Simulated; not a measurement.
Band structure of LaC₂

```yaml
crystal:
  lattice:
    - [-1.96700, 1.96700, 3.28600]
    - [1.96700, -1.96700, 3.28600]
    - [1.96700, 1.96700, -3.28600]
  atoms:
    - { symbol: La, position: [0.00000, 0.00000, 0.00000] }
    - { symbol: C, position: [0.40300, 0.40300, 0.00000] }
    - { symbol: C, position: [0.59700, 0.59700, 0.00000] }
```

Atoms are numbered in the order listed.

Conventional cell: a = 3.934 Å, b = 3.934 Å, c = 6.572 Å, α = 90.00°, β = 90.00°, γ = 90.00°. La (atom 1) is surrounded by 10 C at 2.65 to 2.85 Å. C (atom 2) is surrounded by 1 C at 1.27 Å.

The cell comes from COD entry 4124622, which wasn't checked; take it as a given geometry.

Spin–orbit coupling is left out, though it moves levels of the heavy atoms by tenths of an eV or more.

All numbers below come from DFT, PBEsol, all-electron LAPW, scalar-relativistic.

Numerical set-up: a Γ-centred 15×15×15 k mesh, Fermi–Dirac smearing of 0.05 eV, basis error target 0.5 meV/atom, no spin polarisation.

Points in fractions of the reciprocal vectors of this cell: Γ (0, 0, 0), X (0, 0, 0.5), P (0.25, 0.25, 0.25), N (0, 0.5, 0), M (0.5, 0.5, -0.5), S (0.34, 0.66, -0.34), S0 (-0.34, 0.34, 0.34). The path runs Γ–X–P–N–Γ–M–S–S0–Γ. Energies are in eV from the Fermi level; (×n) counts levels within 4 meV of each other, which need not be degenerate by symmetry.

Question: Metal or insulator at this level of theory?

Answer: No gap opens: metallic or semimetallic.

Question: Tabulate bands 23 to 29, counted from the lowest band of the run, along the path.

Answer: 
| k (1/Å) | point | band 23 | band 24 | band 25 | band 26 | band 27 | band 28 | band 29 |
| --- | --- | --- | --- | --- | --- | --- | --- | --- |
| 0.00 | Γ | -4.83 | -3.29 | -3.29 | -0.07 | -0.07 | 0.49 | 1.86 |
| 0.16 |  | -4.82 | -3.56 | -3.31 | -0.26 | 0.15 | 0.69 | 1.96 |
| 0.32 |  | -4.85 | -3.99 | -3.36 | -0.69 | 0.71 | 1.17 | 2.15 |
| 0.48 |  | -4.95 | -4.08 | -3.37 | -1.18 | 1.38 | 1.70 | 2.29 |
| 0.65 |  | -4.83 | -3.92 | -3.33 | -1.62 | 1.85 | 2.01 | 2.22 |
| 0.81 |  | -4.38 | -3.71 | -3.26 | -1.95 | 2.08 | 2.14 | 2.18 |
| 0.97 |  | -3.86 | -3.55 | -3.20 | -2.16 | 2.14 | 2.19 | 2.21 |
| 1.13 | X | -3.63 | -3.48 | -3.17 | -2.24 | 2.11 | 2.18 | 2.23 |
| 1.20 |  | -3.63 | -3.39 | -3.20 | -2.17 | 2.03 | 2.18 | 2.23 |
| 1.27 |  | -3.63 | -3.28 | -3.17 | -1.98 | 1.82 | 2.18 | 2.22 |
| 1.33 |  | -3.64 | -3.37 | -2.90 | -1.72 | 1.48 | 2.18 | 2.22 |
| 1.40 |  | -3.64 | -3.46 | -2.64 | -1.41 | 1.08 | 2.18 | 2.22 |
| 1.47 |  | -3.63 | -3.52 | -2.43 | -1.05 | 0.65 | 2.19 | 2.21 |
| 1.54 |  | -3.62 | -3.57 | -2.29 | -0.66 | 0.20 | 2.19 | 2.21 |
| 1.61 | P | -3.60 | -3.60 | -2.24 | -0.24 | -0.24 | 2.20 | 2.20 |
| 1.72 |  | -3.67 | -3.65 | -2.25 | -0.19 | -0.17 | 2.19 | 2.20 |
| 1.84 |  | -3.85 | -3.79 | -2.26 | -0.05 | 0.01 | 2.16 | 2.20 |
| 1.95 |  | -4.13 | -4.00 | -2.26 | 0.18 | 0.32 | 2.12 | 2.21 |
| 2.06 |  | -4.45 | -4.23 | -2.27 | 0.46 | 0.71 | 2.08 | 2.25 |
| 2.18 |  | -4.74 | -4.44 | -2.27 | 0.75 | 1.11 | 2.04 | 2.32 |
| 2.29 |  | -4.93 | -4.59 | -2.28 | 0.98 | 1.41 | 2.01 | 2.38 |
| 2.41 | N | -5.00 | -4.65 | -2.28 | 1.06 | 1.52 | 2.00 | 2.41 |
| 2.54 |  | -4.94 | -4.59 | -2.37 | 0.94 | 1.44 | 1.95 | 2.41 |
| 2.67 |  | -4.77 | -4.44 | -2.64 | 0.66 | 1.21 | 1.80 | 2.41 |
| 2.80 |  | -4.51 | -4.20 | -3.01 | 0.36 | 0.87 | 1.51 | 2.35 |
| 2.94 |  | -4.22 | -3.90 | -3.38 | 0.13 | 0.50 | 1.13 | 2.24 |
| 3.07 |  | -4.16 | -3.61 | -3.54 | 0.00 | 0.20 | 0.79 | 2.09 |
| 3.20 |  | -4.47 | -3.38 | -3.38 | -0.06 | 0.00 | 0.57 | 1.93 |
| 3.34 | Γ | -4.83 | -3.29 | -3.29 | -0.07 | -0.07 | 0.49 | 1.86 |
| 3.47 |  | -4.06 | -3.32 | -3.32 | 0.08 | 0.08 | 0.39 | 1.92 |
| 3.61 |  | -3.37 | -3.37 | -3.28 | 0.15 | 0.48 | 0.48 | 2.04 |
| 3.75 |  | -3.43 | -3.43 | -2.66 | -0.13 | 1.05 | 1.05 | 2.15 |
| 3.88 |  | -3.46 | -3.46 | -2.35 | -0.39 | 1.63 | 1.63 | 2.24 |
| 4.02 |  | -3.47 | -3.47 | -2.37 | -0.59 | 2.05 | 2.05 | 2.29 |
| 4.16 |  | -3.46 | -3.46 | -2.58 | -0.72 | 2.26 | 2.26 | 2.27 |
| 4.29 | M | -3.46 | -3.46 | -2.71 | -0.77 | 2.26 | 2.29 | 2.32 |
| 4.37 |  | -3.51 | -3.49 | -2.71 | -0.71 | 2.25 | 2.28 | 2.32 |
| 4.44 |  | -3.65 | -3.57 | -2.72 | -0.56 | 2.22 | 2.24 | 2.31 |
| 4.51 |  | -3.84 | -3.69 | -2.74 | -0.32 | 2.16 | 2.19 | 2.31 |
| 4.59 |  | -4.07 | -3.84 | -2.79 | 0.00 | 2.06 | 2.12 | 2.31 |
| 4.66 |  | -4.30 | -4.01 | -2.85 | 0.36 | 1.94 | 2.03 | 2.32 |
| 4.73 |  | -4.53 | -4.17 | -2.94 | 0.76 | 1.77 | 1.93 | 2.32 |
| 4.81 | S | -4.74 | -4.31 | -3.04 | 1.16 | 1.58 | 1.82 | 2.34 |
| 4.96 |  | -4.88 | -4.46 | -2.94 | 1.32 | 1.58 | 1.68 | 2.37 |
| 5.12 |  | -4.95 | -4.57 | -2.59 | 1.15 | 1.57 | 1.86 | 2.40 |
| 5.28 |  | -5.00 | -4.64 | -2.32 | 1.07 | 1.52 | 1.99 | 2.41 |
| 5.44 |  | -5.00 | -4.64 | -2.32 | 1.07 | 1.52 | 1.99 | 2.41 |
| 5.60 |  | -4.95 | -4.57 | -2.59 | 1.15 | 1.57 | 1.86 | 2.40 |
| 5.76 |  | -4.88 | -4.46 | -2.94 | 1.32 | 1.58 | 1.68 | 2.37 |
| 5.92 | S0 | -4.74 | -4.31 | -3.04 | 1.16 | 1.58 | 1.82 | 2.34 |
| 6.07 |  | -5.07 | -4.54 | -3.28 | 1.09 | 1.53 | 1.79 | 2.37 |
| 6.23 |  | -5.21 | -4.59 | -3.54 | 0.60 | 1.19 | 2.01 | 2.41 |
| 6.38 |  | -5.14 | -4.46 | -3.77 | 0.20 | 0.81 | 1.97 | 2.41 |
| 6.54 |  | -4.95 | -4.17 | -3.87 | -0.05 | 0.45 | 1.67 | 2.32 |
| 6.69 |  | -4.83 | -3.78 | -3.73 | -0.14 | 0.17 | 1.14 | 2.15 |
| 6.85 |  | -4.82 | -3.44 | -3.43 | -0.11 | -0.01 | 0.67 | 1.96 |
| 7.00 | Γ | -4.83 | -3.29 | -3.29 | -0.07 | -0.07 | 0.49 | 1.86 |

Time and hardware: the run behind this (3 atoms in its input) needed 3.9 min of wall time on one thread of Intel Xeon 6975P-C (Granite Rapids), with a peak memory of 2.9 GiB. Launch command: `dft run input.yaml --threads 1 --pin off --max-ram 4096MiB --backend cpu --events-out ev --progress --plain --runs-dir out`. The host was shared with other jobs. The program was a development build.
